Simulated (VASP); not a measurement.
The system is Mn2SnS4.

```
Sn Mn S
1.0
     3.67639   -5.20709    0.00000
     3.67639    5.20709    0.00000
     0.00000    0.00000    3.67960
Sn Mn S
1 2 4
Direct
  0.00000 0.00000 0.00000
  0.00000 0.50000 0.50000
  0.50000 0.00000 0.50000
  0.75088 0.75088 0.50000
  0.24912 0.24912 0.50000
  0.75216 0.24784 0.00000
  0.24784 0.75216 0.00000
```

The cell comes from a database or a generator and needn't be the stable form of this composition.

```yaml
Program: VASP 6.6.1
Task: single point
Functional: PBE
Potentials_or_basis: VASP PAW PBE potentials, release 64 (Sn_d, Mn_pv, S)
Cutoff: 520 eV
k_mesh: 5 × 5 × 7
Occupations: fermi-dirac, width 0.05 eV
Spin: collinear spin, ferromagnetic start
Starting_moments: "[0.0, 4.0, 4.0, 0.0, 0.0, 0.0, 0.0] μB"
```

On this cell: pressure -0.6 GPa; largest force 0.015 eV/Å; net moment 9.28 μB per cell; site moments Sn -0.02; Mn +4.22; S +0.03, +0.05 μB; band gap on the k mesh none (metal or under the smearing width).

The same run follows on a disturbed copy (atoms moved at random, drawn with an rms of 0.05 Å):

```
CELL_PARAMETERS angstrom
3.67639 -5.20709 0.00000
3.67639 5.20709 0.00000
0.00000 0.00000 3.67960
ATOMIC_POSITIONS crystal
Sn 0.99264 0.99124 0.99285
Mn 0.00823 0.49895 0.49455
Mn 0.50319 0.99959 0.49805
S 0.74237 0.74594 0.50395
S 0.24497 0.25284 0.50905
S 0.75451 0.24597 0.00853
S 0.25102 0.75636 0.99527
```

Problem. What does the disturbed cell give?

Solution. The energy (extrapolated to zero smearing) moves by +5.0 meV/atom; pressure -0.7 GPa; largest force 0.475 eV/Å; net moment 9.25 μB per cell; site moments Sn -0.02; Mn +4.21; S +0.03, +0.05 μB; band gap on the k mesh none (metal or under the smearing width).

Forces on the atoms (eV/Å):
```
Sn   0.399  0.084  0.243
Mn  -0.089  0.001  0.059
Mn   0.043  0.169  0.033
S    0.058 -0.170 -0.133
S   -0.268 -0.218 -0.161
S   -0.031  0.139 -0.064
S   -0.112 -0.005  0.023
```

Stress tensor (GPa, compression positive):
```
-0.91 -0.04 -0.04
-0.04 -0.33 -0.08
-0.04 -0.08 -0.87
```

Caveats: semilocal functionals often make such compounds metallic where correlation or magnetic order opens a gap, which also shifts bond lengths; only a ferromagnetic start was run, and an antiferromagnetic order may lie lower in energy.

Time and hardware: of two timed runs behind this (PBE single point; inputs of 7 atoms), the shorter took 5.7 min of wall time and the longer 12 min, on one MPI rank of Intel Xeon 6975P-C (Granite Rapids). Launch command: `mpirun -np 1 vasp_std > vasp.out`. The hosts were shared with other jobs.
